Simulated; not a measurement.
# A plane-wave run on Rb₄Sn₂Au₇

Input file of the program:

```yaml
crystal:
  lattice:
    - [6.897002, 0.0, 0.0]
    - [-3.448501, 5.97298, 0.0]
    - [-3.448501, 1.990993, 9.833547]
  atoms:
    - { symbol: Sn, position: [0.4507, 0.5493, 0.3521] }
    - { symbol: Sn, position: [0.5493, 0.4507, 0.6479] }
    - { symbol: Rb, position: [0.8122, 0.1878, 0.4366] }
    - { symbol: Rb, position: [0.1878, 0.8122, 0.5634] }
    - { symbol: Au, position: [0.0, 0.0, 0.0] }
    - { symbol: Au, position: [0.7867, 0.2133, 0.7688] }
    - { symbol: Au, position: [0.7867, 0.8046, 0.7688] }
    - { symbol: Au, position: [0.1954, 0.2133, 0.7688] }
    - { symbol: Au, position: [0.2133, 0.7867, 0.2312] }
    - { symbol: Au, position: [0.8046, 0.7867, 0.2312] }
    - { symbol: Au, position: [0.2133, 0.1954, 0.2312] }
    - { symbol: Rb, position: [0.6848, 0.3152, 0.0544] }
    - { symbol: Rb, position: [0.3152, 0.6848, 0.9456] }
  symmetry: { tolerance: 0.0003 }
kpoints:
  mp_grid: { grid: [6, 6, 6], shift: [0, 0, 0] }
  band_path:
    path:
      - [0.0, 0.0, 0.0]
      - [0.0, 0.0, 0.5]
      - [0.61200815, -0.30600407, 0.19399593]
      - [0.69399593, -0.38799185, -0.19399593]
      - [0.5, 0.0, 0.0]
      - [0.0, 0.0, 0.0]
      - [0.69399593, -0.34699796, -0.34699796]
      - [0.65300204, -0.34699796, 0.0]
      - [0.5, -0.5, 0.0]
      - [0.0, 0.0, 0.0]
    npoints: 6
magnetization:
  spin_polarized: false
scf:
  occupations: { method: fermi_dirac, width: 0.0535 }
  lower_state_search: "off"
  max_iter: 200
hamiltonian:
  pseudopotentials: { kind: paw }
  xc: pbe
basis:
  ecutwfc: 420
  fft_grid_basis: typed
output:
  forces: true
  stress: true
  eigenvalues: true
  populations: true
  elf: true
  write_potential: true
  volumetric_format: npy
  dos:
    e_range: [-12, 8]
    de: 0.05
    projected: { site_lists: { Au: [Au], Rb: [Rb], Sn: [Sn] } }
checkpoint:
  read: saved_state
```

The run starts from an earlier solution of this cell. 

Excerpt of what it printed:

```
Free energy (F): -117167.7342 eV
Harris-Foulkes:  -117167.7342 eV  (|F-HF|=4.16e-9)
Internal energy: -117167.6964 eV  (E = F + TS)
E sigma→0 (E₀):  -117167.7153 eV
Entropy (-TS):   -0.0378 eV (-2.906 meV/atom)
Fermi energy:    9.3990 eV
--- Per-component energies (eV) ---
  E_band       = -3316.3123
  E_kinetic    = 5383.2720
  E_local      = -28100.2263  (includes V_loc(G=0)·N_el)
  E_nonlocal   = 1138.8995
  E_hartree    = 12163.4366
  E_xc         = -2883.8699
  E_vxc        = -2666.3084  (∫ρ·V_xc dr)
  E_paw        = -86694.8376  (= ΣΔE_a)
  E_vpaw       = -3398.8432  (= ΣTr[D̂ρ^β])
  E_aug_tail   = 0.0100  (compensation charges beyond the density's cutoff)
  E_ewald      = -18174.3806
  E_smearing   = -0.0378  (= −TS)
--- Forces (eV/Å), atoms counted from 1 ---
  atom   1  Sn     0.0000     0.0000    -0.0913
  atom   2  Sn     0.0000     0.0000     0.0913
  atom   3  Rb     0.0000     0.0000     0.0251
  atom   4  Rb     0.0000     0.0000    -0.0251
  atom   5  Au     0.0000     0.0000     0.0000
  atom   6  Au     0.0865    -0.0499     0.0009
  atom   7  Au     0.0000     0.0999     0.0009
  atom   8  Au    -0.0865    -0.0499     0.0009
  atom   9  Au    -0.0865     0.0499    -0.0009
  atom  10  Au     0.0865     0.0499    -0.0009
  atom  11  Au     0.0000    -0.0999    -0.0009
  atom  12  Rb     0.0000     0.0000    -0.0399
  atom  13  Rb     0.0000     0.0000     0.0399
--- Stress (GPa, compression-positive) ---
        0.5329       0.0000       0.0000
        0.0000       0.5329       0.0000
        0.0000       0.0000       0.5922
  P = ⅓ Tr σ = 0.5527 GPa (5.527 kbar)
--- Löwdin populations: 13 sites ---
  site symbol       q [e]
     0     Sn     14.6347
     1     Sn     14.6347
     2     Rb      8.3550
     3     Rb      8.3550
     4     Au     19.0478
     5     Au     19.0158
     6     Au     19.0158
     7     Au     19.0158
     8     Au     19.0158
     9     Au     19.0158
    10     Au     19.0158
    11     Rb      8.4554
    12     Rb      8.4554
  spilling = 0.0049 (of n_electrons = 197.0000)
```

Absolute energies hang on the potentials; compare differences alone.

Origin: a database entry at a rescaled volume.

The run behind this (13 atoms in its input) took 2.8 min on one thread (processor not recorded). The program was a development build.
